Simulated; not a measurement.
**MnRh: changes ranked by their effect on the spin moment of the cell**

```yaml
crystal:
  lattice:
    - [2.77893, 0.00000, 0.00000]
    - [0.00000, 2.77893, 0.00000]
    - [0.00000, 0.00000, 3.56000]
  atoms:
    - { symbol: Mn, position: [0.00000, 0.00000, 0.00000] }
    - { symbol: Rh, position: [0.50000, 0.50000, 0.50000] }
```

Atoms are numbered in the order listed.

The geometry is COD entry 1538826, unchecked; take it as a test cell.

The magnetic state is the one reached from the start moments; no search over orders was made, so it needn't be the ground state.

Computed with an electronic-structure code, DFT, PBE, all-electron LAPW, scalar-relativistic.

Sampling and basis: a Γ-centred 12×12×9 k mesh, Fermi–Dirac smearing of 0.05 eV, basis error target 0.5 meV/atom, spin-polarised from start moments Mn1 4 μB.

In this reference run the spin moment of the cell is 3.43 μB. Each change below is made alone, on the same k mesh, with fractional coordinates held unless an atom is moved; x, y and z are the Cartesian axes. Moments of metals move by some hundredths of a μB with the k mesh.

Q: Order the changes by the shift of the spin moment of the cell, most negative first.
A. spin-orbit coupling on
B. volume scaled by 1.02
C. volume scaled by 0.98
D. no relativity
E. functional lda
F. functional r2scan

A: E (-0.25 μB), C (-0.11 μB), A (-0.01 μB), B (+0.09 μB), D (+0.22 μB), F (+0.46 μB).

Run times: 7 timed runs behind this (inputs of 2 atoms) took 49 s to 4.4 min of wall time each (median 2 min), on one thread (processor not recorded). The program was a development build.
